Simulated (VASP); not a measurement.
# TiH2 (I4/mmm) in VASP: notebook

Aim: see how the results for TiH2 move with the level of theory and the settings. Levels: LDA, PBE, BEEF-vdW. Tasks: single point.

All numbers are computed with VASP 6.6.1; they aren't measurements. Logs are shortened: lines on timing, memory, paths and dates and some standing lists are left out, and cuts for length are marked.

## Step 1: The structure

It takes space group I4/mmm (No. 139, tetragonal). Conventional cell: a = 3.193 Å, b = 3.193 Å, c = 4.267 Å, α = 90.00°, β = 90.00°, γ = 90.00°. Around Ti (site symmetry 4/mmm) lie 8 H at 1.92 Å. H (site symmetry -4m2) is surrounded by 4 Ti at 1.92 Å and 2 H at 2.13 Å.

## Step 2: Single point, LDA

File INCAR:

```
SYSTEM = TiH2
  PREC = Accurate
  ENCUT = 500
  EDIFF = 1E-6
  ISMEAR = 0
  SIGMA = 0.05
  LREAL = .FALSE.
  LASPH = .TRUE.
  NELM = 60
  ALGO = Normal
  ISIF = 2
  LWAVE = .FALSE.
  LCHARG = .FALSE.
```

File KPOINTS:

```
Automatic mesh
0
G
  12 12 12
  0 0 0
```

File POSCAR:

```
TiH2
3.1064
   -0.513938964718      0.513938964718      0.686807880505
    0.513938964718     -0.513938964718      0.686807880505
    0.513938964718      0.513938964718     -0.686807880505
Ti H
1 2
Direct
    0.0000000000      0.0000000000      0.0000000000
    0.2500000000      0.7500000000      0.5000000000
    0.7500000000      0.2500000000      0.5000000000
```

Potentials or basis: VASP PAW LDA potentials, release 64 (Ti, H).

Launch:

```bash
cat potpaw_LDA.64/Ti/POTCAR potpaw_LDA.64/H/POTCAR > POTCAR
mpirun -np 1 vasp_std > vasp.out
```

OUTCAR:

```text
SYSTEM = TiH2
   PREC = Accurate
   ENCUT = 500
   EDIFF = 1E-6
   ISMEAR = 0
   LREAL = .FALSE.
   LASPH = .TRUE.
   NELM = 60
   ISIF = 2

 ion  position               nearest neighbor table
   1  0.000  0.000  0.000-   3 1.92   2 1.92   3 1.92   2 1.92   2 1.92   3 1.92   2 1.92   3 1.92

   2  0.250  0.750  0.500-   1 1.92   1 1.92   1 1.92   1 1.92
   3  0.750  0.250  0.500-   1 1.92   1 1.92   1 1.92   1 1.92

  LATTYP: Found a body centered tetragonal cell.
 ALAT       =     3.1930000000
 C/A-ratio  =     1.3363607892

  Lattice vectors:

 A1 = (  -1.5965000000,   1.5965000000,   2.1335000000)
 A2 = (   1.5965000000,  -1.5965000000,   2.1335000000)
 A3 = (   1.5965000000,   1.5965000000,  -2.1335000000)

Analysis of symmetry for initial positions (statically):
=====================================================================
 Subroutine PRICEL returns:
 Original cell was already a primitive cell.

 Routine SETGRP: Setting up the symmetry group for a
 body centered tetragonal supercell.

 Subroutine GETGRP returns: Found 16 space group operations
 (whereof 16 operations were pure point group operations)
 out of a pool of 16 trial point group operations.

The static configuration has the point symmetry D_4h.

Analysis of symmetry for dynamics (positions and initial velocities):
=====================================================================
 Subroutine PRICEL returns:
 Original cell was already a primitive cell.

 Routine SETGRP: Setting up the symmetry group for a
 body centered tetragonal supercell.

 Subroutine GETGRP returns: Found 16 space group operations
 (whereof 16 operations were pure point group operations)
 out of a pool of 16 trial point group operations.

The dynamic configuration has the point symmetry D_4h.

 Subroutine INISYM returns: Found 16 space group operations
 (whereof 16 operations are pure point group operations),
 and found     1 'primitive' translations

----------------------------------------------------------------------------------------

                                     Primitive cell

  volume of cell :      21.7516

  direct lattice vectors                    reciprocal lattice vectors
    -1.596500000  1.596500000  2.133500000     0.000000000  0.313185092  0.234356691
     1.596500000 -1.596500000  2.133500000     0.313185092  0.000000000  0.234356691
     1.596500000  1.596500000 -2.133500000     0.313185092  0.313185092  0.000000000

  length of vectors
     3.106355863  3.106355863  3.106355863     0.391162320  0.391162320  0.442910605

  position of ions in fractional coordinates (direct lattice)
     0.000000000  0.000000000  0.000000000
     0.250000000  0.750000000  0.500000000
     0.750000000  0.250000000  0.500000000

  ion indices of the primitive-cell ions
   primitive index   ion index
                 1           1
                 2           2
                 3           3

----------------------------------------------------------------------------------------

 KPOINTS: Automatic mesh

Automatic generation of k-mesh.
 Grid dimensions read from file:
 generate k-points for:   12   12   12

 Generating k-lattice:

  Cartesian coordinates                     Fractional coordinates (reciprocal lattice)
     0.000000000  0.026098758  0.019529724     0.083333333  0.000000000  0.000000000
     0.026098758  0.000000000  0.019529724     0.000000000  0.083333333  0.000000000
     0.026098758  0.026098758  0.000000000     0.000000000  0.000000000  0.083333333

  Length of vectors
     0.032596860  0.032596860  0.036909217

  Shift w.r.t. Gamma in fractional coordinates (k-lattice)
     0.000000000  0.000000000  0.000000000

 Subroutine IBZKPT returns following result:
 ===========================================

 Found    163 irreducible k-points:

 Following reciprocal coordinates:
            Coordinates               Weight
  0.000000  0.000000  0.000000      1.000000
  0.083333  0.000000  0.000000      8.000000
  0.166667  0.000000 -0.000000      8.000000
  0.250000  0.000000  0.000000      8.000000
  0.333333  0.000000 -0.000000      8.000000
  0.416667  0.000000 -0.000000      8.000000
[... 42 lines left out ...]
 -0.083333  0.083333  0.083333      4.000000
  0.166667  0.166667  0.083333      8.000000
 [... further k-points ...]
   k-points           NKPTS =    163   k-points in BZ     NKDIM =    163   number of bands    NBANDS=      7
   number of dos      NEDOS =    301   number of ions     NIONS =      3
   total plane-waves  NPLWV =  13824
   dimension x,y,z NGX =    24 NGY =   24 NGZ =   24
   dimension x,y,z NGXF=    48 NGYF=   48 NGZF=   48
   ions per type =               1   2
   NGX,Y,Z   is equivalent  to a cutoff of  12.84, 12.84, 12.84 a.u.
   NGXF,Y,Z  is equivalent  to a cutoff of  25.69, 25.69, 25.69 a.u.
 SYSTEM =  TiH2
   PREC   = accura    normal or accurate (medium, high low for compatibility)
   ISTART =      0    job   : 0-new  1-cont  2-samecut
   ICHARG =      2    charge: 1-file 2-atom 10-const
   ISPIN  =      1    spin polarized calculation?
   LNONCOLLINEAR =      F non collinear calculations
   LSORBIT =      F    spin-orbit coupling
   LASPH  =      T    aspherical Exc in radial PAW
   ENCUT  =  500.0 eV  36.75 Ry    6.06 a.u.   5.66  5.66  5.66*2*pi/ulx,y,z
   NELM   =     60;   NELMIN=  2; NELMDL= -5     # of ELM steps
   EDIFF  = 0.1E-05   stopping-criterion for ELM
   LREAL  =      F    real-space projection
   EDIFFG = 0.1E-04   stopping-criterion for IOM
   NSW    =      0    number of steps for IOM
   IBRION =     -1    ionic relax: 0-MD 1-quasi-New 2-CG
   NFREE  =      0    steps in history (QN), initial steepest desc. (CG)
   ISIF   =      2    stress and relaxation
   ISYM   =      2    0-nonsym 1-usesym 2-fastsym
   POTIM  = 0.5000    time-step for ionic-motion
   TEBEG  =    0.0;   TEEND  =   0.0 temperature during run
   PSTRESS=    0.0 pullay stress
   NELECT =       6.0000    total number of electrons
   NUPDOWN=      -1.0000    fix difference up-down
   EMIN   =  10.00;   EMAX   =-10.00  energy-range for DOS
   EFERMI =   0.00;   METHOD = LEGACY
   ISMEAR =     0;   SIGMA  =   0.05  broadening in eV -4-tet -1-fermi 0-gaus
   EFERMI_NEDOS =   21; number of points for ismear=-14 and -15
   IALGO  =     38    algorithm
   IMIX   =      4    mixing-type and parameters
     AMIX     =   0.40;   BMIX     =  1.00
     AMIX_MAG =   1.60;   BMIX_MAG =  1.00
  volume/ion in A,a.u.               =       7.25        48.93
  Fermi-wavevector in a.u.,A,eV,Ry     =   1.065684  2.013851 15.451895  1.135682
  Thomas-Fermi vector in A             =   2.201244
   LORBIT       =      0    0 simple, 1 ext, 2 COOP (PROOUT), +10 PAW based schemes
   GGA     = CA    functional components
   LHFCALC =     F    Hartree Fock is set to
   AEXX    =    0.0000 exact exchange contribution
   IVDW    =     0    specifies the selected vdW correction
   LEPSILON=     F    determine dielectric tensor
   LRPA    =     F    only Hartree local field effects (RPA)
 non-spin polarized calculation
 Gauss-broadening in eV      SIGMA  =   0.05
  energy-cutoff  :      500.00
  volume of cell :       21.75
 maximum number of plane-waves:       564
   NGX = 11   NGY = 11   NGZ = 11

 number of electron       5.9999998 magnetization

 Free energy of the ion-electron system (eV)
  ---------------------------------------------------
  ext. energy  EPLUGINS =         0.00000000
  ---------------------------------------------------
  free energy    TOTEN  =       -17.24342128 eV

  energy without entropy =      -17.24207937  energy(sigma->0) =      -17.24275033

 E-fermi :   3.2658     XC(G=0): -11.3984

 val. band max:        3.2630938479   @ k =  -0.0833   0.0833   0.0000
 cond. band min:       3.2824612866   @ k =  -0.0833   0.1667   0.0833
 fundamental gap:      0.0193674387
 Fermi energy:         3.2657968785

 k-point     1 :       0.0000    0.0000    0.0000
  band No.  band energies     occupation
      1      -7.0283      2.00000
      2       2.9202      2.00000
      3       2.9202      2.00000
      4       3.1689      1.99389
      5       4.3712      0.00000
      6       4.5384      0.00000
      7       4.9298      0.00000

 k-point     2 :       0.0833    0.0000    0.0000
  band No.  band energies     occupation
      1      -6.8599      2.00000
      2       2.0349      2.00000
      3       2.9864      2.00000
      4       3.1538      1.99847
      5       4.5089      0.00000
      6       4.8802      0.00000
      7       5.4476      0.00000

 k-point     3 :       0.1667    0.0000   -0.0000
  band No.  band energies     occupation
      1      -6.3751      2.00000
      2       0.7963      2.00000
      3       3.1222      1.99995
      4       3.3204      0.12234
      5       4.4951      0.00000
      6       4.7867      0.00000
      7       6.9353      0.00000

 k-point     4 :       0.2500    0.0000    0.0000
  band No.  band energies     occupation
      1      -5.6441      2.00000
      2      -0.2389      2.00000
      3       3.1657      1.99538
      4       3.4571      0.00000
      5       4.6734      0.00000
      6       4.8021      0.00000
      7       8.1127      0.00000

 k-point     5 :       0.3333    0.0000   -0.0000
  band No.  band energies     occupation
      1      -4.8055      2.00000
      2      -1.0017      2.00000
      3       3.0729      2.00000
      4       3.4466      0.00000
      5       5.0237      0.00000
      6       5.0630      0.00000
      7       8.5516      0.00000

 k-point     6 :       0.4167    0.0000   -0.0000
  band No.  band energies     occupation
      1      -4.0943      2.00000
      2      -1.4651      2.00000
      3       2.9609      2.00000
      4       3.3693      0.00343
      5       5.2963      0.00000
      6       5.4525      0.00000
      7       8.2647      0.00000

 k-point     7 :       0.5000    0.0000    0.0000
  band No.  band energies     occupation
      1      -3.8060      2.00000
      2      -1.6192      2.00000
      3       2.9153      2.00000
      4       3.3322      0.06039
      5       5.4133      0.00000
      6       5.6157      0.00000
      7       8.0214      0.00000
[... 281 lines left out ...]
 k-point    36 :       0.4167    0.3333   -0.0000
  band No.  band energies     occupation
      1      -2.3995      2.00000
      2      -2.0647      2.00000
      3       1.2009      2.00000
      4       4.6660      0.00000
      5       5.3286      0.00000
      6       6.5058      0.00000
      7       7.6827      0.00000

 k-point    37 :       0.5000    0.3333   -0.0000
  band No.  band energies     occupation
      1      -2.6362      2.00000
      2      -2.0529      2.00000
      3       1.1767      2.00000
      4       4.7972      0.00000
      5       5.5244      0.00000
      6       5.7848      0.00000
      7       8.8291      0.00000

 k-point    38 :      -0.4167    0.3333    0.0000
  band No.  band energies     occupation
      1      -3.2466      2.00000
      2      -1.8876      2.00000
      3       1.4994      2.00000
      4       4.8228      0.00000
      5       5.1255      0.00000
      6       5.5454      0.00000
      7      10.0512      0.00000

 k-point    39 :      -0.3333    0.3333    0.0000
  band No.  band energies     occupation
      1      -3.9404      2.00000
      2      -1.5893      2.00000
      3       2.0025      2.00000
      4       4.5916      0.00000
      5       4.7214      0.00000
      6       5.4103      0.00000
      7      10.2098      0.00000

 k-point    40 :       0.4167    0.4167   -0.0000
  band No.  band energies     occupation
      1      -2.2479      2.00000
      2      -2.0140      2.00000
      3       0.7138      2.00000
      4       5.1560      0.00000
      5       5.4193      0.00000
      6       6.1412      0.00000
      7       8.5145      0.00000

 [... further k-points ...]

------------------------ aborting loop because EDIFF is reached ----------------------------------------

  FORCE on cell =-STRESS in cart. coord.  units (eV):
  Direction    XX          YY          ZZ          XY          YZ          ZX
  --------------------------------------------------------------------------------------
  -------------------------------------------------------------------------------------
  Total       -1.1605841     -1.1605841     -1.2130580      0.0000000      0.0000000      0.0000000
  in kB      -85.4863401    -85.4863401    -89.3514601      0.0000000      0.0000000      0.0000000
  external PRESSURE =     -86.7747134 kB  Pullay stress =       0.0000000 kB

 VOLUME and BASIS-vectors are now :
 -----------------------------------------------------------------------------
  energy-cutoff  :      500.00
  volume of cell :       21.75
      direct lattice vectors                 reciprocal lattice vectors
    -1.596500000  1.596500000  2.133500000     0.000000000  0.313185092  0.234356691
     1.596500000 -1.596500000  2.133500000     0.313185092  0.000000000  0.234356691
     1.596500000  1.596500000 -2.133500000     0.313185092  0.313185092  0.000000000

 POSITION                                       TOTAL-FORCE (eV/Angst)
 -----------------------------------------------------------------------------------
      0.00000      0.00000      0.00000         0.000000     -0.000000     -0.000000
      1.59650      0.00000      1.06675        -0.000000      0.000000     -0.000000
      0.00000      1.59650      1.06675         0.000000      0.000000      0.000000
 -----------------------------------------------------------------------------------
    total drift:                                0.000000      0.000000     -0.000000

  FREE ENERGIE OF THE ION-ELECTRON SYSTEM (eV)
  ---------------------------------------------------
  free  energy   TOTEN  =       -17.2434212818 eV

  energy  without entropy=      -17.2420793713  energy(sigma->0) =      -17.24275033
```

It took 15 s on 1 thread of Intel Xeon Platinum 8488C (Sapphire Rapids), shared host; peak memory 0.15 GiB.

What came out:

```yaml
Free_energy: -17.2434 eV
Pressure: -8.7 GPa
Band_gap_on_the_k_mesh: none (metal or under the smearing width)
```

Levels at points of the mesh, in eV from the Fermi level:
```
           k point  band 1  band 2  band 3  band 4  band 5  band 6  band 7
(0.00, 0.00, 0.00)  -10.29   -0.35   -0.35   -0.10    1.11    1.27    1.66
(0.50, 0.00, 0.00)   -7.07   -4.88   -0.35    0.07    2.15    2.35    4.76
(0.50, 0.50, 0.00)   -5.55   -5.19   -2.92    2.18    2.35    2.51    6.84
(0.50, 0.50, 0.50)   -6.06   -4.40   -2.85    2.35    2.38    2.38    6.83
```

## Step 3: Single point, LDA

File run.py:

```python
from ase.calculators.vasp import Vasp
from ase.dft.bandgap import bandgap
from ase.io import read

atoms = read('TiH2.cif', primitive_cell=True, subtrans_included=False)
calc = Vasp(
    directory='calc',
    xc='lda',
    pp='LDA',
    setups='minimal',
    prec='Accurate',
    encut=500,
    ediff=1e-06,
    ismear=0,
    sigma=0.05,
    lreal=False,
    lasph=True,
    nelm=100,
    algo='Normal',
    isif=2,
    lwave=False,
    lcharg=False,
    kpts=[12, 12, 12],
    gamma=True,
    nbands=10,
)
atoms.calc = calc

print('energy (eV):', atoms.get_potential_energy())
print('free energy (eV):', atoms.get_potential_energy(force_consistent=True))
print('forces (eV/A):')
print(atoms.get_forces())
print('stress (eV/A^3, Voigt):', atoms.get_stress())
print('Fermi level (eV):', calc.get_fermi_level())
gap, top, bottom = bandgap(calc)
print('band gap (eV):', gap, 'from (spin, k, band)', top, 'to', bottom)
```

File TiH2.cif:

```cif
data_TiH2
_cell_length_a 3.19300000
_cell_length_b 3.19300000
_cell_length_c 4.26700000
_cell_angle_alpha 90.00000000
_cell_angle_beta 90.00000000
_cell_angle_gamma 90.00000000
_space_group_name_H-M_alt 'I4/mmm'
_space_group_name_Hall '-I 4 2'
_space_group_IT_number 139
loop_
_space_group_symop_operation_xyz
'x,y,z'
'-x,-y,-z'
'-y,x,z'
'y,-x,-z'
'-x,-y,z'
'x,y,-z'
'y,-x,z'
'-y,x,-z'
'x,-y,-z'
'-x,y,z'
'-y,-x,-z'
'y,x,z'
'-x,y,-z'
'x,-y,z'
'y,x,-z'
'-y,-x,z'
'x+1/2,y+1/2,z+1/2'
'-x+1/2,-y+1/2,-z+1/2'
'-y+1/2,x+1/2,z+1/2'
'y+1/2,-x+1/2,-z+1/2'
'-x+1/2,-y+1/2,z+1/2'
'x+1/2,y+1/2,-z+1/2'
'y+1/2,-x+1/2,z+1/2'
'-y+1/2,x+1/2,-z+1/2'
'x+1/2,-y+1/2,-z+1/2'
'-x+1/2,y+1/2,z+1/2'
'-y+1/2,-x+1/2,-z+1/2'
'y+1/2,x+1/2,z+1/2'
'-x+1/2,y+1/2,-z+1/2'
'x+1/2,-y+1/2,z+1/2'
'y+1/2,x+1/2,-z+1/2'
'-y+1/2,-x+1/2,z+1/2'
loop_
_atom_site_label
_atom_site_type_symbol
_atom_site_symmetry_multiplicity
_atom_site_Wyckoff_symbol
_atom_site_fract_x
_atom_site_fract_y
_atom_site_fract_z
_atom_site_occupancy
Ti1 Ti 2 a 0.0000000000 0.0000000000 0.0000000000 1
H1 H 4 d 0.5000000000 0.0000000000 0.2500000000 1
```

Potentials or basis: VASP PAW LDA potentials, release 64 (Ti, H).

Launch:

```bash
python run.py
```

Wall time 19 s (1 thread of Intel Xeon Platinum 8488C (Sapphire Rapids), shared host); peak memory 0.15 GiB.

It converged, with:

| Property | Result |
| --- | --- |
| Free energy | -17.2434 eV |
| Pressure | -8.7 GPa |
| Band gap on the k mesh | none (metal or under the smearing width) |

Stress tensor (GPa, compression positive):
```
-8.55  0.00  0.00
 0.00 -8.55  0.00
 0.00  0.00 -8.93
```

Levels at points of the mesh, in eV from the Fermi level:
| k point | band 1 | band 2 | band 3 | band 4 | band 5 | band 6 | band 7 |
| --- | --- | --- | --- | --- | --- | --- | --- |
| (0.00, 0.00, 0.00) | -10.29 | -0.35 | -0.35 | -0.10 | 1.11 | 1.27 | 1.66 |
| (0.50, 0.00, 0.00) | -7.07 | -4.89 | -0.35 | 0.07 | 2.15 | 2.35 | 4.76 |
| (0.50, 0.50, 0.00) | -5.55 | -5.19 | -2.92 | 2.18 | 2.35 | 2.51 | 6.84 |
| (0.50, 0.50, 0.50) | -6.06 | -4.40 | -2.85 | 2.35 | 2.38 | 2.38 | 6.83 |

## Step 4: Single point, PBE

File INCAR:

```
SYSTEM = TiH2
PREC     = Accurate       ! precision mode
ENCUT    = 520            ! plane-wave cutoff, eV
EDIFF    = 1E-6           ! SCF threshold, eV
ISMEAR   = 0              ! smearing method
SIGMA    = 0.02           ! smearing width, eV
LREAL    = .False.        ! projectors in reciprocal space
LASPH    = .True.         ! aspherical terms in the spheres
NELM     = 80             ! most SCF steps
ALGO     = Fast           ! electronic algorithm
ISIF     = 2              ! what is computed and relaxed
LWAVE    = .False.        ! write WAVECAR
LCHARG   = .False.        ! write CHGCAR
GGA      = PE             ! functional
NBANDS   = 14             ! bands
```

File KPOINTS:

```
Automatic mesh
0
Gamma
  12 12 12
  0 0 0
```

POSCAR is that of step 2.

Potentials or basis: VASP PAW PBE potentials, release 64 (Ti_sv, H).

Launch:

```bash
cat potpaw_PBE.64/Ti_sv/POTCAR potpaw_PBE.64/H/POTCAR > POTCAR
mpirun -np 1 vasp_std > vasp.out
```

Run time: 38 s. Hardware: 1 thread of Intel Xeon Platinum 8488C (Sapphire Rapids), shared host; peak memory 0.17 GiB.

Results (log left out):

```yaml
Free_energy: -16.0792 eV
Pressure: -1.1 GPa
Band_gap_on_the_k_mesh: none (metal or under the smearing width)
```

Stress tensor (GPa, compression positive):
```
-0.94  0.00  0.00
 0.00 -0.94  0.00
 0.00  0.00 -1.47
```

Levels at points of the mesh, in eV from the Fermi level:
```
           k point  band 3  band 4  band 5  band 6  band 7  band 8  band 9  band 10  band 11  band 12
(0.00, 0.00, 0.00)  -33.34  -33.32  -10.50   -0.33   -0.33   -0.05    0.53     1.27     1.68    14.16
(0.50, 0.00, 0.00)  -33.40  -33.36   -7.27   -5.16   -0.36    0.08    2.18     2.36     4.75     6.85
(0.50, 0.50, 0.00)  -33.45  -33.44   -5.73   -5.47   -2.99    2.23    2.36     2.54     6.80     7.70
(0.50, 0.50, 0.50)  -33.49  -33.49   -6.24   -4.70   -2.91    2.35    2.41     2.41     7.12     7.12
```

(Part 1 of 2 ends here.)
